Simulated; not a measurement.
## ZnSnN₂, one structure, two calculations

Cell: a Materials Project structure (computed, not necessarily an observed phase), atoms as given.

Space group Pna2_1 (No. 33); a = 5.8543, b = 6.7375, c = 5.4806 Å.

| site | Wyckoff | site symmetry | x | y | z |
| --- | --- | --- | --- | --- | --- |
| Zn | 4a | 1 | 0.5831 | 0.8749 | 0.9988 |
| Sn | 4a | 1 | 0.5884 | 0.3751 | 0.9993 |
| N9 | 4a | 1 | 0.5824 | 0.3744 | 0.3784 |
| N13 | 4a | 1 | 0.5797 | 0.8758 | 0.3736 |

One atom of each set is listed.

First run. All values are calculated (DFT, PBE, plane waves and PAW, scalar-relativistic, 420 eV cutoff, Γ-centred 5×4×5 k-points, Fermi–Dirac smearing 0.02 eV), not measured.

| site | V_zz (10²¹ V/m²) | η |
| --- | --- | --- |
| Zn | -0.68 | 0.67 |
| Sn | -2.45 | 0.09 |
| N9 | -2.85 | 0.82 |
| N13 | -2.90 | 0.76 |

Second run. The same atoms and settings, except that the functional is PBEsol.

Question: Given the first result, estimate the second.

Answer: 

```
site   V_zz     η  change of V_zz
  Zn  -0.68  0.70            0.00
  Sn  -2.42  0.10           +0.03
  N9  -2.79  0.82           +0.06
 N13  -2.85  0.77           +0.05
```

The largest change of V_zz is on N9, from -2.85 to -2.79. In per cent, |V_zz| changes by -1 on Zn, -1 on Sn, -2 on N (all sites that start above 0.5).

Without spin–orbit coupling (the program notes it for Sn) the gradients can shift by some per cent, and by up to a factor of two, as the program warns.
For the first run: With a gap of 0.2 eV on this mesh, small gradients can still move by 0.1 × 10²¹ V/m² or more as the k-mesh gets denser.
For the second run: With a gap of 0.16 eV under a smearing of 0.02 eV the band edges are partly filled, so small gradients can hang on the smearing and the k-mesh.

Timing: of two timed runs behind this (inputs of 16 atoms), the shorter took 2.1 min of wall time and the longer 2.3 min, on one thread of Intel Xeon at 2.5 GHz (Skylake/Cascade Lake). Launch command: `dft run input.yaml --threads 1 --pin off --max-ram 3072MiB --backend cpu --events-out ev --progress --plain --runs-dir out`. The hosts were shared, and the program was a development build.
